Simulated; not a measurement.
# InHg: the change of pressure with volume per atom

All results are calculated. Periodic Kohn-Sham DFT of a crystal at fixed atoms; pressure and stress are positive in compression; the energy is the free energy less that of spherical unpolarised free atoms; site moments are those in the method's own spheres, positive along +z.

Cell of the first row (space group R-3m, No. 166):
```
cell vectors (Å)
   1.7495     1.0101     4.2997
  -1.7495     1.0101     4.2997
   0.0000    -2.0202     4.2997
atoms (fractions of the cell vectors)
In  0.50000  0.50000  0.50000
Hg  0.00000  0.00000  0.00000
```

Settings of every row: method frozen-core PAW; functional PBEsol; relativity scalar; k mesh 11x11x11; filling fermi-dirac; smearing width 0.05 eV; wave cutoff 420 eV; paw set soft_2.

Atom start moment: 0 on all atoms.

Limits: PAW files made with PBE; no spin-orbit coupling on heavy atoms.

| row | volume per atom (Å³) | pressure (GPa) |
| --- | --- | --- |
| 1 | 22.796 | 3.798 |
| 2 | 23.281 | 2.542 |
| 3 | 23.766 | ? |
| 4 | 24.008 | 0.976 |
| 5 | 24.251 | 0.519 |
| 6 | 24.493 | 0.088 |
| 7 | 24.736 | -0.32 |
| 8 | 25.221 | -1.065 |
| 9 | 25.706 | -1.721 |

Question: what pressure should row 3 give?

Worked fit of pressure. Take u = (V_r/V)^(2/3) − 1 with V_r = 24.372 Å³ an atom, which is twice the finite (Eulerian) strain; such expansions in the strain, on which the Birch-Murnaghan equation of state is built, carry the rest volume and the bulk modulus. The shown rows have u = 0.04557, 0.031, 0.01008, 0.00332, -0.0033, -0.00983, -0.02257, -0.0349. Least squares give pressure = 0.2975 + 64.804 × u + 225.69 × u² + 809 × u³ GPa; a parabola predicts inner rows, each left out in turn, worse (root mean square 0.014 against 0.007 GPa). The rows lie off it by 0.002, -0.005, 0.002, 0.004, 0.002, -0.002, -0.006, 0.003 (root mean square 0.0036 GPa), a smooth pattern that one more power would take up: the form is only approximate. The pressure vanishes at u = -0.0047, or V = 24.54 Å³ an atom, and there the bulk modulus at fixed shape and fractions is B = −V dP/dV = (2/3)(1 + u) dP/du = 41.6 GPa. Letting shape and atoms relax would as a rule lower it, by much in layered, chain or molecular crystals. The withheld row has u = 0.01693, so the fit gives 0.2975 + 64.804 × (0.01693) + 225.69 × (0.01693)² + 809 × (0.01693)³ = 1.463 GPa.

The calculation gave 1.461 GPa. The fit lies 0.002 GPa (0.036 % of the column's range) above it; its largest miss of a shown row is 0.006 GPa.

Time and hardware: 9 timed runs behind this (inputs of 2 atoms) took 8.4 to 21 s of wall time each (median 9.7 s), on one thread of Arm Neoverse V2. Launch command: `dft run input.yaml --threads 1 --pin off --max-ram 3072MiB --backend cpu --events-out ev --progress --plain --runs-dir out`. The hosts were shared, so the times are rough. The program was a development build.
